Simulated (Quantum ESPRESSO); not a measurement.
# B2Ru (Pmmn) in Quantum ESPRESSO: notebook, part 3 of 3

Quantum ESPRESSO 7.5. The steps go on from the part before.

### Step 11. Band structure, LDA

pw.in reads:

```
&CONTROL
  calculation = 'scf'
  prefix = 'pwscf'
  outdir = './tmp'
  pseudo_dir = './pseudo'
  tprnfor = .true.
  tstress = .true.
  disk_io = 'low'
/
&SYSTEM
  ibrav = 0
  celldm(1) = 8
  nat = 6
  ntyp = 2
  ecutwfc = 45
  ecutrho = 360
  nbnd = 31
  occupations = 'smearing'
  smearing = 'fd'
  degauss = 0.00367493
/
&ELECTRONS
  conv_thr = 1.2d-09
  electron_maxstep = 120
  mixing_beta = 0.5
/
ATOMIC_SPECIES
Ru   101.0700 ru_lda_v1.2.uspp.F.UPF
B     10.8100 b_lda_v1.4.uspp.F.UPF
CELL_PARAMETERS alat
  0.6767581683816   0.0000000000000   0.0000000000000
  0.0000000000000   1.0972222311108   0.0000000000000
  0.0000000000000   0.0000000000000   0.9554927717639
ATOMIC_POSITIONS crystal
Ru     0.5000000000    0.5000000000    0.1508000000
Ru     0.0000000000    0.0000000000    0.8492000000
B      0.5000000000    0.6910000000    0.6390000000
B      0.5000000000    0.3090000000    0.6390000000
B      0.0000000000    0.1910000000    0.3610000000
B      0.0000000000    0.8090000000    0.3610000000
K_POINTS automatic
9 6 7 0 0 0
```

bands.in reads:

```
&CONTROL
  calculation = 'bands'
  prefix = 'pwscf'
  outdir = './tmp'
  pseudo_dir = './pseudo'
  disk_io = 'low'
  verbosity = 'high'
/
&SYSTEM
  ibrav = 0
  celldm(1) = 8
  nat = 6
  ntyp = 2
  ecutwfc = 45
  ecutrho = 360
  nbnd = 31
  occupations = 'smearing'
  smearing = 'fd'
  degauss = 0.00367493
/
&ELECTRONS
  conv_thr = 1d-08
  electron_maxstep = 120
  mixing_beta = 0.5
  diago_full_acc = .true.
  startingwfc = 'random'
/
ATOMIC_SPECIES
Ru   101.0700 ru_lda_v1.2.uspp.F.UPF
B     10.8100 b_lda_v1.4.uspp.F.UPF
CELL_PARAMETERS alat
  0.6767581683816   0.0000000000000   0.0000000000000
  0.0000000000000   1.0972222311108   0.0000000000000
  0.0000000000000   0.0000000000000   0.9554927717639
ATOMIC_POSITIONS crystal
Ru     0.5000000000    0.5000000000    0.1508000000
Ru     0.0000000000    0.0000000000    0.8492000000
B      0.5000000000    0.6910000000    0.6390000000
B      0.5000000000    0.3090000000    0.6390000000
B      0.0000000000    0.1910000000    0.3610000000
B      0.0000000000    0.8090000000    0.3610000000
K_POINTS crystal
60
 0.0000000000  0.0000000000  0.0000000000 1
-0.1000000000  0.0000000000  0.0000000000 1
-0.2000000000  0.0000000000  0.0000000000 1
-0.3000000000  0.0000000000  0.0000000000 1
-0.4000000000  0.0000000000  0.0000000000 1
-0.5000000000  0.0000000000  0.0000000000 1
-0.5000000000  0.0000000000 -0.1250000000 1
-0.5000000000  0.0000000000 -0.2500000000 1
-0.5000000000  0.0000000000 -0.3750000000 1
-0.5000000000  0.0000000000 -0.5000000000 1
-0.4166666667  0.0000000000 -0.5000000000 1
-0.3333333333  0.0000000000 -0.5000000000 1
-0.2500000000  0.0000000000 -0.5000000000 1
-0.1666666667  0.0000000000 -0.5000000000 1
-0.0833333333  0.0000000000 -0.5000000000 1
 0.0000000000  0.0000000000 -0.5000000000 1
 0.0000000000  0.0000000000 -0.3750000000 1
 0.0000000000  0.0000000000 -0.2500000000 1
 0.0000000000  0.0000000000 -0.1250000000 1
 0.0000000000  0.0000000000  0.0000000000 1
 0.0000000000 -0.1666666667  0.0000000000 1
 0.0000000000 -0.3333333333  0.0000000000 1
 0.0000000000 -0.5000000000  0.0000000000 1
-0.0833333333 -0.5000000000  0.0000000000 1
-0.1666666667 -0.5000000000  0.0000000000 1
-0.2500000000 -0.5000000000  0.0000000000 1
-0.3333333333 -0.5000000000  0.0000000000 1
-0.4166666667 -0.5000000000  0.0000000000 1
-0.5000000000 -0.5000000000  0.0000000000 1
-0.5000000000 -0.5000000000 -0.1250000000 1
-0.5000000000 -0.5000000000 -0.2500000000 1
-0.5000000000 -0.5000000000 -0.3750000000 1
-0.5000000000 -0.5000000000 -0.5000000000 1
-0.4285714286 -0.5000000000 -0.5000000000 1
-0.3571428571 -0.5000000000 -0.5000000000 1
-0.2857142857 -0.5000000000 -0.5000000000 1
-0.2142857143 -0.5000000000 -0.5000000000 1
-0.1428571429 -0.5000000000 -0.5000000000 1
-0.0714285714 -0.5000000000 -0.5000000000 1
 0.0000000000 -0.5000000000 -0.5000000000 1
 0.0000000000 -0.5000000000 -0.4000000000 1
 0.0000000000 -0.5000000000 -0.3000000000 1
 0.0000000000 -0.5000000000 -0.2000000000 1
 0.0000000000 -0.5000000000 -0.1000000000 1
 0.0000000000 -0.5000000000  0.0000000000 1
 0.0000000000  0.0000000000 -0.5000000000 1
 0.0000000000 -0.1250000000 -0.5000000000 1
 0.0000000000 -0.2500000000 -0.5000000000 1
 0.0000000000 -0.3750000000 -0.5000000000 1
 0.0000000000 -0.5000000000 -0.5000000000 1
-0.5000000000 -0.5000000000  0.0000000000 1
-0.5000000000 -0.3750000000  0.0000000000 1
-0.5000000000 -0.2500000000  0.0000000000 1
-0.5000000000 -0.1250000000  0.0000000000 1
-0.5000000000  0.0000000000  0.0000000000 1
-0.5000000000  0.0000000000 -0.5000000000 1
-0.5000000000 -0.1250000000 -0.5000000000 1
-0.5000000000 -0.2500000000 -0.5000000000 1
-0.5000000000 -0.3750000000 -0.5000000000 1
-0.5000000000 -0.5000000000 -0.5000000000 1
```

Launch:

```bash
> OMP_NUM_THREADS=1 mpirun -n 2 pw.x -nk 2 -in pw.in > pw.out
> OMP_NUM_THREADS=1 mpirun -n 2 pw.x -nk 2 -in bands.in > bands.out
```

Wall time 98 s (2 MPI ranks of Intel Xeon Platinum 8259CL at 2.50GHz (Skylake/Cascade Lake), shared host); peak memory 0.34 GiB.

Results (log left out):

```yaml
Free_energy: -5640.1438 eV
Pressure: -10.1 GPa
Largest_force: 0.467 eV/Å
Band_gap_on_the_k_mesh: none (metal or under the smearing width)
```

Forces on the atoms (eV/Å):
```
Ru   0.000  0.000  0.433
Ru   0.000  0.000 -0.433
B    0.000  0.450 -0.125
B    0.000 -0.450 -0.125
B    0.000  0.450  0.125
B    0.000 -0.450  0.125
```

Stress tensor (GPa, compression positive):
```
-11.08   0.00   0.00
  0.00  -8.26   0.00
  0.00   0.00 -10.93
```

Levels at the corners of the path, in eV from the Fermi level:
| point | band 18 | band 19 | band 20 | band 21 | band 22 | band 23 | band 24 | band 25 | band 26 | band 27 |
| --- | --- | --- | --- | --- | --- | --- | --- | --- | --- | --- |
| Γ | -3.12 | -3.03 | -2.22 | -1.75 | -1.11 | -0.02 | 1.77 | 3.82 | 4.33 | 4.37 |
| X | -4.87 | -2.25 | -2.25 | 0.58 | 0.58 | 1.68 | 1.68 | 1.73 | 1.73 | 6.44 |
| S | -4.26 | -3.01 | -3.01 | -0.21 | -0.21 | -0.16 | -0.16 | 1.11 | 1.11 | 6.23 |
| Y | -2.96 | -2.50 | -2.33 | -1.89 | -1.86 | -0.75 | 0.80 | 2.88 | 4.17 | 4.57 |
| Γ | -3.12 | -3.03 | -2.22 | -1.75 | -1.11 | -0.02 | 1.77 | 3.82 | 4.33 | 4.37 |
| Z | -3.33 | -2.94 | -2.94 | -2.17 | -2.17 | 2.19 | 2.19 | 2.54 | 2.54 | 4.76 |
| U | -3.76 | -3.70 | -3.70 | -0.31 | -0.31 | 1.41 | 1.41 | 3.44 | 3.44 | 5.06 |
| R | -3.52 | -3.15 | -3.15 | -2.36 | -2.36 | 0.95 | 0.95 | 1.08 | 1.08 | 5.77 |
| T | -4.07 | -2.70 | -2.70 | -1.33 | -1.33 | 0.29 | 0.29 | 2.78 | 2.78 | 5.59 |
| Z | -3.33 | -2.94 | -2.94 | -2.17 | -2.17 | 2.19 | 2.19 | 2.54 | 2.54 | 4.76 |
| Y | -2.96 | -2.50 | -2.33 | -1.89 | -1.86 | -0.75 | 0.80 | 2.88 | 4.17 | 4.57 |
| T | -4.07 | -2.70 | -2.70 | -1.33 | -1.33 | 0.29 | 0.29 | 2.78 | 2.78 | 5.59 |
| U | -3.76 | -3.70 | -3.70 | -0.31 | -0.31 | 1.41 | 1.41 | 3.44 | 3.44 | 5.06 |
| X | -4.87 | -2.25 | -2.25 | 0.58 | 0.58 | 1.68 | 1.68 | 1.73 | 1.73 | 6.44 |
| S | -4.26 | -3.01 | -3.01 | -0.21 | -0.21 | -0.16 | -0.16 | 1.11 | 1.11 | 6.23 |
| R | -3.52 | -3.15 | -3.15 | -2.36 | -2.36 | 0.95 | 0.95 | 1.08 | 1.08 | 5.77 |

### Step 12. For comparison

An earlier run on the cell as given: functional PBEsol; potentials or basis GBRV 1.5 PBEsol; cutoff 612 eV; density cutoff 4898 eV; k mesh 9 × 6 × 7; occupations fermi-dirac, width 0.05 eV; no spin polarisation.

- Pressure: -4.9 GPa
- Largest force: 0.489 eV/Å
- Band gap on the k mesh: none (metal or under the smearing width)

### Step 13. The runs side by side

```tsv
task	level	potentials or basis	form of the LDA correlation	gap on the mesh (eV)	pressure (GPa)	largest force (eV/Å)
band structure	PBEsol	GBRV 1.5 PBEsol	-	none	-4.9	0.49
equation of state	LDA	GBRV 1.5 LDA	PZ81	-	-	-
band structure	LDA	GBRV 1.5 LDA	PZ81	none	-10.1	0.47
single point	PBEsol	GBRV 1.5 PBEsol	-	none	-4.9	0.49
```

Alike in all rows: no spin polarisation; cell as given; k mesh 9 × 6 × 7; cutoff (eV) 612; smearing fermi-dirac 0.05 eV.

Absolute energies hang on the potentials; compare differences alone.
